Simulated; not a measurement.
**Si on a Ti site in BaTiO3**

All numbers are calculated (PBE, no spin polarisation, no spin-orbit coupling; PAW set soft_2, 420 eV, k-mesh 2×2×2), not measured.

The relaxed host crystal (Kohn–Sham gap 2.39 eV):

```xyz
5
Lattice="3.9725 0.0000 0.0000 0.0000 2.8904 2.9154 0.0000 -2.8904 2.9154" Properties=species:S:1:pos:R:3 pbc="T T T"
Ba    0.0000    0.0000    0.0483
Ti    1.9863    0.0000    3.0580
O     1.9863    1.3967    4.2655
O     1.9863   -1.3967    4.2655
O     0.0000    0.0000    2.8224
```

Supercell of 60 atoms, rows of the matrix [[-2,1,1],[-2,-1,-1],[-1,-1,2]] times the cell vectors; Si on a Ti site at (0.500, 0.524, 0.524) in fractions of the cell above. Atoms are relaxed at the host's cell.

Distances from the Si atom (Å), by shell of the perfect crystal:

```csv
shell,perfect crystal,"relaxed, charge 0"
2 O,1.85,1.68
2 O,2.00,1.68
2 O,2.27,2.75
6 Ba,3.49 (3.45 to 3.51),3.38 (3.18 to 3.50)
```

```tsv
charge	gap of the cell on the mesh (eV)	carriers
0	2.47	none in the bands
```

On this mesh the host's own supercell has a gap of 2.39 eV.

Formation energy of the neutral defect: 2.19 eV, taking atoms from and to the elements' standard states (no corrections for gases), so it belongs to those chemical potentials alone.

Caveats: semilocal functionals make gaps too small, which shifts levels too; small supercell, so energies and levels can be off by tenths of an eV; the atoms kept the symmetry of the start, so a distorted state could lie lower.

Silicon does not keep titanium's octahedral environment. Four of the six surrounding oxygens close in to 1.68 Å, while the other two retreat to 2.75 Å, well beyond a Si–O bond. The host's polar distortion already divides these oxygens into near and far ones, and silicon carries that division much further. Si⁴⁺ is too small for the site and bonds through 3s and 3p orbitals, so it gains more from a few short, strong bonds, as in silicates, than from six stretched ones. The off-centring of Ti⁴⁺, by contrast, relies on mixing between its empty 3d states and O 2p.

Silicon and titanium are both tetravalent here, so the neutral substitution needs no compensating carriers, and the cell's gap shows no sign of a deep level. This fits Si–O bonding states lying within the valence band and their antibonding partners above the Ti 3d conduction-band edge. The slight widening of the gap probably reflects local strain and the interrupted Ti 3d network. Whether silicon prefers this site to the barium site remains open.

Time and hardware: 4 of the runs behind this (inputs of 5 to 60 atoms) took 7.9 s to 7.4 min of wall time each, on 8 threads of Arm Neoverse N1. Of these: PBE single point (60 atoms), 24 s; PBE cell relaxation (5 atoms), 26 s; PBE relaxation (60 atoms), 7.4 min. Launch command: `dft run input.yaml --threads 8 --pin off --max-ram 16384MiB --backend cpu --events-out ev --progress --plain --runs-dir out`. Each time covers all that its run computed. The machines were shared, so the times are rough. The program was a development build.
